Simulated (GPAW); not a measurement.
# YRh (Pm-3m) in GPAW: convergence with smearing function

Aim: find how far smearing function must go before the results for YRh settle, at PBEsol. This setting moves, with any that are tied to it; all else stays.

All numbers are computed with GPAW 26.7.0; they aren't measurements. Logs are shortened: lines on timing, memory, paths and dates and some standing lists are left out, and cuts for length are marked. The log counts tension as positive stress, the text compression.

## Step 1: The structure

The structure is cubic, space group Pm-3m (No. 221). Conventional cell: a = 3.407 Å, b = 3.407 Å, c = 3.407 Å, α = 90.00°, β = 90.00°, γ = 90.00°. Rh (site symmetry m-3m) has 8 Y at 2.95 Å as nearest neighbours. Y (site symmetry m-3m) is surrounded by 8 Rh at 2.95 Å.

## Step 2: With smearing function fermi-dirac

Contents of run.py:

```python
from ase import Atoms
from ase.dft.bandgap import bandgap
from ase.io import write
from ase.units import GPa
from gpaw import GPAW, PW, setup_paths

setup_paths.insert(0, '.')

atoms = Atoms(['Rh', 'Y'],
              cell=[[3.407, 0.0, 0.0],
                    [0.0, 3.407, 0.0],
                    [0.0, 0.0, 3.407]],
              scaled_positions=[[0.0, 0.0, 0.0],
                                [0.5, 0.5, 0.5]],
              pbc=True)

calc = GPAW(mode=PW(600),
            xc='PBEsol',
            kpts={'size': (8, 8, 8), 'gamma': True},
            occupations={'name': 'fermi-dirac', 'width': 0.1},
            nbands=26,
            convergence={'density': 1e-05, 'energy': 1e-05},
            maxiter=100,
            txt='gpaw.txt')
atoms.calc = calc
energy = atoms.get_potential_energy()
forces = atoms.get_forces()
stress = atoms.get_stress()
calc.write('gs.gpw')
write('result.traj', atoms)
print(f'Energy: {energy:.6f} eV')
print('Forces (eV/A):')
print(forces.round(4))
print('Stress (GPa):', (stress / GPa).round(3))
print('Fermi level:', round(calc.get_fermi_level(), 4), 'eV')
print(f'Gap: {bandgap(calc)[0]:.4f} eV, direct: {bandgap(calc, direct=True)[0]:.4f} eV')
```

Potentials or basis: PAW data sets generated in the run's folder for this functional, pw.

Run with:

```console
> gpaw-setup -f PBEsol Rh Y
> OMP_NUM_THREADS=1 python run.py
```

gpaw.txt:

```text
__  _  _
 | _ |_)|_||  |
 |__||  | ||/\| - 26.7.0

Input parameters:
  mode=PW(ecut=600.0),
  convergence={'density': 1e-05, 'energy': 1e-05},
  kpts=MonkhorstPack(size=(8, 8, 8), gamma=True),
  maxiter=100,
  nbands=26,
  occupations=Occupations(name='fermi-dirac', width=0.1),
  xc=XC(name='PBEsol')

Diagonalizing LCAO Hamiltonian
Converting LCAO to pw mode
   .-------.
  /|       |
 * |       |
 | |  Y    |
 | .-------.
 |/       /
 Rh------*

Atoms  # Å, Bohr magnetons
|   | symbol |        x |        y |        z |    initial magnetic moments |
|---|--------|----------|----------|----------|-----------------------------|
| 0 |     Rh | 0.000000 | 0.000000 | 0.000000 | ( 0.0000,  0.0000,  0.0000) |
| 1 |      Y | 1.703500 | 1.703500 | 1.703500 | ( 0.0000,  0.0000,  0.0000) |

Unit cell  # Å
| periodic |        x |        y |        z |  lengths |    angles |
|----------|----------|----------|----------|----------|-----------|
|      yes | 3.407000 | 0.000000 | 0.000000 | 3.407000 | 90.000000 |
|      yes | 0.000000 | 3.407000 | 0.000000 | 3.407000 | 90.000000 |
|      yes | 0.000000 | 0.000000 | 3.407000 | 3.407000 | 90.000000 |

Number of symmetries: 48
Symmetry operations  # r_c * U_cc + t_c -> r_c
|    | kind |            matrix            |
|----|------|------------------------------|
|  0 |  E   |  1, 0, 0,  0, 1, 0,  0, 0, 1 |
|  1 |  σ   |  1, 0, 0,  0, 1, 0,  0, 0,-1 |
|  2 |  σ   |  1, 0, 0,  0, 0, 1,  0, 1, 0 |
|  3 |  C4  |  1, 0, 0,  0, 0, 1,  0,-1, 0 |
|  4 |  C4  |  1, 0, 0,  0, 0,-1,  0, 1, 0 |
|  5 |  σ   |  1, 0, 0,  0, 0,-1,  0,-1, 0 |
|  6 |  σ   |  1, 0, 0,  0,-1, 0,  0, 0, 1 |
|  7 |  C2  |  1, 0, 0,  0,-1, 0,  0, 0,-1 |
|  8 |  σ   |  0, 1, 0,  1, 0, 0,  0, 0, 1 |
|  9 |  C2  |  0, 1, 0,  1, 0, 0,  0, 0,-1 |
| 10 |  C3  |  0, 1, 0,  0, 0, 1,  1, 0, 0 |
| 11 |  S6  |  0, 1, 0,  0, 0, 1, -1, 0, 0 |
| 12 |  S6  |  0, 1, 0,  0, 0,-1,  1, 0, 0 |
| 13 |  C3  |  0, 1, 0,  0, 0,-1, -1, 0, 0 |
| 14 |  C4  |  0, 1, 0, -1, 0, 0,  0, 0, 1 |
| 15 |  S4  |  0, 1, 0, -1, 0, 0,  0, 0,-1 |
| 16 |  C3  |  0, 0, 1,  1, 0, 0,  0, 1, 0 |
| 17 |  S6  |  0, 0, 1,  1, 0, 0,  0,-1, 0 |
[... 140 lines left out ...]
  SVD Regularization: 0.005
  Good broyden scale: 1.0
  Trust region scale: 1.0
  Backstep threshold: 4.0
  History deletion threshold: 6.0
  Fourier metric: weight=20.0, sigma=0.015

occupation numbers:
  Fermi-Dirac:
    width: 0.1000  # eV

poisson solver:
  ecut: 4800.0  # eV

xc functional:
  name: PBEsol with 2 nearest neighbor stencil

convergence criteria:
- Maximum integral of absolute [dens]ity change: 1e-05 electrons / valence electron
- Maximum [total energy] change in last 3 cyles: 1e-05 eV / valence electron
- Maximum integral of absolute [eigenst]ate change: 4e-08 eV^2 / valence electron
maximum number of iterations: 100

SCF iterations
|iter     | |      energy | eigst |  dens |
|---------|-|-------------|-------|-------|
|iter:   1| |  -15.546064 | +0.07 |       |
|iter:   2| |  -15.265160 | -2.42 | -1.15 |
|iter:   3| |  -14.933582 | -2.22 | -1.25 |
|iter:   4| |  -14.869924 | -2.77 | -1.59 |
|iter:   5| |  -14.862582 | -3.11 | -1.89 |
|iter:   6| |  -14.864416 | -3.68 | -2.36 |
|iter:   7| |  -14.864512 | -5.50 | -3.26 |
|iter:   8| |  -14.864537c| -6.00 | -3.65 |
|iter:   9| |  -14.864538c| -7.79c| -4.50 |
|iter:  10| |  -14.864539c| -7.48c| -4.79 |
|iter:  11| |  -14.864539c| -8.36c| -6.00c|

Converged in 11 steps
Energy contributions relative to reference atoms: (reference = -222107.100168)

Energy contributions:
  Kinetic:          -1.920058
  Coulomb:           0.756260
  Zero:             -0.334641
  External:          0.000000
  Xc:              -13.342713
  Entropy:          -0.046775
  Spinorbit:         0.000000
  ----------------------------
  Free energy:     -14.887926
  Extrapolated:    -14.864539

dipole moment: (-10.208219, -10.208219, -10.208219)  # |e|*Ang

Fermi level: 9.355
Eigenvalues  # (at kpt = [0.000, 0.000, 0.000])
| band index |      eig [eV] | occ [0-2] |
|------------|---------------|-----------|
|          0 |       -36.499 |     2.000 |
|        ... |               |           |
|          5 |       -12.488 |     2.000 |
|          6 |       -12.488 |     2.000 |
|          7 |         3.493 |     2.000 |
|          8 |         5.499 |     2.000 |
|          9 |         5.499 |     2.000 |
|         10 |         7.749 |     2.000 |
[... 8 lines left out ...]
|         19 |        17.333 |     0.000 |
|         20 |        17.333 |     0.000 |
|        ... |               |           |
|         25 |        26.696 |     0.000 |

No gap
No difference between direct/indirect transitions

Forces  # eV/Ang
|       x |       y |       z |
|---------|---------|---------|
| 0.00000 | 0.00000 | 0.00000 |  # Rh   0
| 0.00000 | 0.00000 | 0.00000 |  # Y    1

Stress tensor  # eV/Ang^3
|        x |        y |        z |
|----------|----------|----------|
| 0.011787 | 0.000000 | 0.000000 |
| 0.000000 | 0.011787 | 0.000000 |
| 0.000000 | 0.000000 | 0.011787 |

# Writing to gs.gpw (mode='')
```

stdout:

```text
Energy: -14.864539 eV
Forces (eV/A):
[[0. 0. 0.]
 [0. 0. 0.]]
Stress (GPa): [1.889 1.889 1.889 0.    0.    0.   ]
Fermi level: 9.355 eV
Gap: 0.0000 eV, direct: 0.0000 eV
```

It took 25 s on 1 thread of Arm Neoverse V1, shared host; peak memory 0.16 GiB.

What came out:

```yaml
Free_energy: -14.8879 eV
Pressure: -1.9 GPa
Band_gap_on_the_k_mesh: none (metal or under the smearing width)
```

## Step 3: With smearing function gaussian

run.py, as its differences from that of step 2:

```diff
@@ -19,3 +19,3 @@
             kpts={'size': (8, 8, 8), 'gamma': True},
-            occupations={'name': 'fermi-dirac', 'width': 0.1},
+            occupations={'name': 'methfessel-paxton', 'order': 0, 'width': 0.1},
             nbands=26,
```

Potentials or basis: PAW data sets generated in the run's folder for this functional, pw.

Run with:

```console
> gpaw-setup -f PBEsol Rh Y
> OMP_NUM_THREADS=1 python run.py
```

It took 26 s on 1 thread of Arm Neoverse V1, shared host; peak memory 0.16 GiB.

The run converged. Its results:

* Free energy: -14.8650 eV
* Pressure: -1.9 GPa
* Band gap on the k mesh: none (metal or under the smearing width)

## Step 4: With smearing function marzari-vanderbilt

run.py, as its differences from that of step 3:

```diff
@@ -19,3 +19,3 @@
             kpts={'size': (8, 8, 8), 'gamma': True},
-            occupations={'name': 'methfessel-paxton', 'order': 0, 'width': 0.1},
+            occupations={'name': 'marzari-vanderbilt', 'width': 0.1},
             nbands=26,
```

Run with:

```console
> gpaw-setup -f PBEsol Rh Y
> OMP_NUM_THREADS=1 python run.py
```

It took 25 s on 1 thread of Arm Neoverse V1, shared host; peak memory 0.16 GiB.

It converged, with:

* Free energy: -14.8605 eV
* Pressure: -2.0 GPa
* Band gap on the k mesh: none (metal or under the smearing width)

## Step 5: With smearing function methfessel-paxton

run.py, as its differences from that of step 4:

```diff
@@ -19,3 +19,3 @@
             kpts={'size': (8, 8, 8), 'gamma': True},
-            occupations={'name': 'marzari-vanderbilt', 'width': 0.1},
+            occupations={'name': 'methfessel-paxton', 'width': 0.1, 'order': 1},
             nbands=26,
```

Run with:

```console
> gpaw-setup -f PBEsol Rh Y
> OMP_NUM_THREADS=1 python run.py
```

Run time: 26 s. Hardware: 1 thread of Arm Neoverse V1, shared host; peak memory 0.16 GiB.

Results (log left out):

| Item | Value |
| --- | --- |
| Free energy | -14.8591 eV |
| Pressure | -2.0 GPa |
| Band gap on the k mesh | none (metal or under the smearing width) |

## Step 6: With smearing function tetrahedron-method

run.py, as its differences from that of step 5:

```diff
@@ -19,3 +19,3 @@
             kpts={'size': (8, 8, 8), 'gamma': True},
-            occupations={'name': 'methfessel-paxton', 'width': 0.1, 'order': 1},
+            occupations={'name': 'tetrahedron-method'},
             nbands=26,
```

Potentials or basis: PAW data sets generated in the run's folder for this functional, pw.

Run with:

```console
> gpaw-setup -f PBEsol Rh Y
> OMP_NUM_THREADS=1 python run.py
```

It took 26 s on 1 thread of Arm Neoverse V1, shared host; peak memory 0.16 GiB.

Results (log left out):

```
Free energy            : -14.8317 eV
Pressure               : -1.8 GPa
Band gap on the k mesh : none (metal or under the smearing width)
```

## Step 7: With smearing function improved-tetrahedron-method

run.py, as its differences from that of step 6:

```diff
@@ -19,3 +19,3 @@
             kpts={'size': (8, 8, 8), 'gamma': True},
-            occupations={'name': 'tetrahedron-method'},
+            occupations={'name': 'improved-tetrahedron-method'},
             nbands=26,
```

Run with:

```console
> gpaw-setup -f PBEsol Rh Y
> OMP_NUM_THREADS=1 python run.py
```

Run time: 26 s. Hardware: 1 thread of Arm Neoverse V1, shared host; peak memory 0.16 GiB.

It converged, with:

```yaml
Free_energy: -14.8737 eV
Pressure: -1.9 GPa
Band_gap_on_the_k_mesh: none (metal or under the smearing width)
```

## Step 8: Result

```csv
smearing function,"energy less the tightest run, at zero smearing (meV/atom)",pressure (GPa),SCF cycles,CPU time (s),peak memory (GiB)
fermi-dirac,4.57,-1.89,11,25,0.16
gaussian,7.23,-1.94,11,26,0.16
marzari-vanderbilt,6.58,-1.96,11,25,0.16
methfessel-paxton,7.81,-1.97,11,26,0.16
tetrahedron-method,21.00,-1.83,11,26,0.16
improved-tetrahedron-method,0.00,-1.95,11,26,0.16
```

Not settled before the last step: the energy (to 1 meV/atom), the pressure (to 0.1 GPa). Narrower smearing needs a denser k mesh, so at a fixed mesh the narrowest width isn't the most accurate. The tightest run that finished is the yardstick and may itself not be fully converged.
